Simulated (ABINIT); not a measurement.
A run of ABINIT 10.8.3 (patched build):

Contents of run.abi:

```
# Datasets: ground state, then fixed potential
ndtset 2

# Pseudopotentials
pp_dirpath "./"
pseudos "Si.GGA_PBE-JTH.xml, C.GGA_PBE-JTH.xml"

# Structure
acell 3*1.0 Angstrom
rprim
     0.0000000000     2.1790000000     2.1790000000
     2.1790000000     0.0000000000     2.1790000000
     2.1790000000     2.1790000000     0.0000000000
ntypat 2
znucl 14 6
natom 2
typat 1 2
xred
     0.0000000000     0.0000000000     0.0000000000
     0.7500000000     0.7500000000     0.7500000000

# Plane-wave basis
ecut 20.0
pawecutdg 40.0

# Exchange and correlation
ixc 23

# Bands and occupations
occopt 3
tsmear 0.05 eV

# SCF cycle
nstep 100

# Output
iomode 3
prtwf 0
prteig 0
prtebands 0
enunit 1
prtden1 1

# Dataset 1
kptopt1 1
ngkpt1 10 10 10
nshiftk1 1
shiftk1 0.0 0.0 0.0
nband1 8
tolvrs1 1.0e-9

# Dataset 2: bands along G-X-W-K-G-L-U-W-L-K
iscf2 -2
getden2 1
nband2 12
nbdbuf2 2
tolwfr2 1.0e-12
kptopt2 -9
ndivsm2 8
prteig2 1
kptbounds2
     0.0000000000     0.0000000000     0.0000000000
     0.5000000000     0.0000000000     0.5000000000
     0.5000000000     0.2500000000     0.7500000000
     0.3750000000     0.3750000000     0.7500000000
     0.0000000000     0.0000000000     0.0000000000
     0.5000000000     0.5000000000     0.5000000000
     0.6250000000     0.2500000000     0.6250000000
     0.5000000000     0.2500000000     0.7500000000
     0.5000000000     0.5000000000     0.5000000000
     0.3750000000     0.3750000000     0.7500000000
```

Potentials or basis: JTH PAW PBE v2.0.

Command:

```bash
$ abinit run.abi > log 2>&1
```

Hardware: 1 thread of Arm Neoverse V1, on a shared host.

**Question.** Estimate the wall time of this run.

**Answer.** It took 33 s on 1 thread of Arm Neoverse V1, on a shared host, peak memory 0.11 GiB. Counts: scf iterations 11, k points 47, bands 8, plane waves 610.
